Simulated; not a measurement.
# NbC: response to strain

NbC is deformed so: equal xy, yz and zx engineering shear strains of +3 %. What stress and forces result, by LAPW, PAW and all-electron datasets made for the crystal?

Method: DFT PBEsol, scalar-relativistic.

## 1. Starting point

The structure is cubic, space group Fm-3m (No. 225). The conventional cell has a = 4.400 Å, b = 4.400 Å, c = 4.400 Å, α = 90.00°, β = 90.00°, γ = 90.00°. Nb (site symmetry m-3m) has 6 C at 2.20 Å as nearest neighbours. Around C (site symmetry m-3m) lie 6 Nb at 2.20 Å.

As a file:

```
Nb C
1.0
     0.00000    2.20000    2.20000
     2.20000    0.00000    2.20000
     2.20000    2.20000    0.00000
Nb C
1 1
Direct
  0.00000 0.00000 0.00000
  0.50000 0.50000 0.50000
```

Atoms are numbered in the order of the input: Nb1, C2.

## 2. After the deformation

Space group Fm-3m before, R-3m after.

## 3. LAPW, all electrons

Input file input.yaml:

```yaml
crystal:
  lattice:
    - [0.066, 2.233, 2.233]
    - [2.233, 0.066, 2.233]
    - [2.233, 2.233, 0.066]
  atoms:
    - { symbol: Nb, position: [0.0, 0.0, 0.0] }
    - { symbol: C, position: [0.5, 0.5, 0.5] }
kpoints:
  mp_grid: { grid: [14, 14, 14] }
  band_path:
    path:
      - [0.0, 0.0, 0.0]
      - [0.5, 0.5, 0.5]
      - [0.2428775097, 0.5, 0.7571224903]
      - [-0.2428775097, 0.2428775097, 0.5]
      - [0.0, 0.0, 0.5]
      - [0.0, 0.0, 0.0]
      - [-0.3714387548, 0.0, 0.3714387548]
      - [0.0, 0.3714387548, 0.6285612452]
      - [0.0, 0.5, 0.5]
    npoints: 5
scf:
  occupations: { method: fermi_dirac, width: 0.08 }
hamiltonian:
  xc: pbesol
  pseudopotentials: { kind: all_electron, lapw: { basis_error: 0.00025 } }
output:
  forces: true
  stress: true
  eigenvalues: true
```

On the command line:

```bash
$ dft run input.yaml --threads 1 --pin off --max-ram 3072MiB --backend cpu --events-out ev --progress --plain --runs-dir out
```

## 4. PAW on the default files

Input file input.yaml:

```yaml
crystal:
  lattice:
    - [0.066, 2.233, 2.233]
    - [2.233, 0.066, 2.233]
    - [2.233, 2.233, 0.066]
  atoms:
    - { symbol: Nb, position: [0.0, 0.0, 0.0] }
    - { symbol: C, position: [0.5, 0.5, 0.5] }
kpoints:
  mp_grid: { grid: [14, 14, 14] }
scf:
  occupations: { method: fermi_dirac, width: 0.08 }
hamiltonian:
  xc: pbesol
  pseudopotentials: { kind: paw }
output:
  forces: true
  stress: true
  eigenvalues: true
  efg: { contact_densities: true }
```

## 5. All-electron PAW on datasets made for the crystal

Edit input.yaml of step 4 so:

```diff
@@ -14,3 +14,3 @@
   xc: pbesol
-  pseudopotentials: { kind: paw }
+  pseudopotentials: { kind: all_electron, datasets: crystal }
 output:
```

(Steps that only read results are left out.)

What does the calculation give? Wanted: pressure; largest shear or deviatoric stress.

The runs gave:

| quantity | value |
| --- | --- |
| pressure | LAPW 11.91, PAW 11.97, crystal datasets 11.91 GPa |
| largest shear or deviatoric stress (LAPW) | 5.59 GPa |

The largest part of the stress beyond the pressure is 5.59 GPa in size; the atoms are carried along and not relaxed. No run of the undeformed cell stands beside it, so the pressure holds what the given cell had before the change. PAW: stress within 0.05 GPa of LAPW. Crystal datasets: stress within 0.01 GPa of LAPW.

Cost: 3 timed runs behind this (inputs of 2 atoms) took 6.6 to 69 s of wall time each, on one thread of Arm Neoverse V2. The hosts were shared with other jobs. The program was a development build.
